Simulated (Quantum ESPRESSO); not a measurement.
# CuCl2 under changes of volume

One of the cells (29.413 Å³/atom); the others are scaled copies at fixed shape and fractional positions:

```
Cu Cl
1.0
     4.52065    0.00000    0.00000
     0.00000    4.52065    0.00000
     0.00000    0.00000    4.31771
Cu Cl
1 2
Direct
  0.00000 0.00000 0.00000
  0.00000 0.50000 0.00000
  0.50000 0.00000 0.00000
```

Measurements of this composition are mostly on another form, of space group No. 12.

| Property | Result |
| --- | --- |
| Program | Quantum ESPRESSO 7.5 |
| Functional | PBE |
| Potentials or basis | SSSP 1.3 efficiency PBE |
| Cutoff | 748 eV |
| Density cutoff | 5987 eV |
| k mesh | 6 × 6 × 6 |
| Occupations | fermi-dirac, width 0.05 eV |
| Spin | no spin polarisation |

| volume (Å³/atom) | energy over the lowest point (meV/atom) | pressure (GPa) |
| --- | --- | --- |
| 27.648 | 16.53 | 2.8 |
| 28.236 | 7.84 | 1.8 |
| 28.824 | 2.45 | 1.0 |
| 29.413 | 0.00 | 0.2 |
| 30.001 | ? | ? |
| 30.589 | 2.65 | -1.0 |
| 31.177 | 7.20 | -1.5 |

Task: What does the run at 30.001 Å³/atom give?

Result: Energy over the lowest point 0.16 meV/atom; pressure -0.4 GPa.

Worked out: A Birch-Murnaghan fit of order 3 (a polynomial in V^(-2/3)) to the other rows has its minimum at 29.67 Å³/atom with B0 = V·E''(V) = 34 GPa and B' = 4.9 at fixed shape and positions, which overstates the stiffness. It gives 0.16 meV/atom at 30.001 Å³/atom, against the run's 0.16, and -dE/dV = -0.4 GPa, against -0.4.

Energies are extrapolated to zero smearing.

Caveats: this functional lacks dispersion, which binds the layers, so the pressure and a relaxed spacing across them are unreliable; an odd number of electrons without spin polarisation forces a metal; a magnetic or distorted state may lie lower; the run has no spin polarisation.

Timing: 7 timed runs behind this (PBE single point; inputs of 3 atoms) needed 54 to 69 s of wall time each (median 64 s), on one thread of Intel Xeon Platinum 8488C (Sapphire Rapids). Launch command: `OMP_NUM_THREADS=1 pw.x -in pw.in > pw.out`. The hosts were shared, so the times are rough.
